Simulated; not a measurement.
Re:

```
CELL_PARAMETERS angstrom
2.76080 0.00000 0.00000
-1.38040 2.39092 0.00000
0.00000 0.00000 4.45820
ATOMIC_POSITIONS crystal
Re 0.66667 0.33333 0.75000
Re 0.33333 0.66667 0.25000
```

Program: an electronic-structure code. Alike in all runs: task band structure; cell as given; smearing fermi-dirac 0.05 eV; basis error allowed 0.001 eV/atom.

**Question.** Order these runs on this cell by their pressure, lowest first.
A. level r2SCAN; potentials or basis all-electron LAPW, scalar-relativistic; spin off; k mesh 11 × 11 × 6; cutoff (eV) 281
B. level PBE; potentials or basis all-electron LAPW, relativistic spinors; spin SOC, no magnetisation; k mesh 8 × 8 × 5; cutoff (eV) 282
C. level RPBE; potentials or basis all-electron LAPW, scalar-relativistic; spin off; k mesh 11 × 11 × 6; cutoff (eV) 281
D. level LDA; potentials or basis all-electron LAPW, scalar-relativistic; spin off; k mesh 11 × 11 × 6; cutoff (eV) 281

**Answer.** D (-10.0 GPa), A (-0.4 GPa), B (6.7 GPa), C (10.0 GPa).

Caveats: the k mesh is thin for a metal, which can move the energy by tens of meV per atom (some runs).

Wall time of the runs with 2 atoms in the input: LDA band structure, 33 s; r2SCAN band structure, 37 s; RPBE band structure, 42 s; PBE band structure with spin-orbit coupling, 3.1 min. They ran on one thread of Arm Neoverse V1 or Arm Neoverse V2. Each time covers all that its run computed. The hosts were shared with other jobs. The program was a development build.
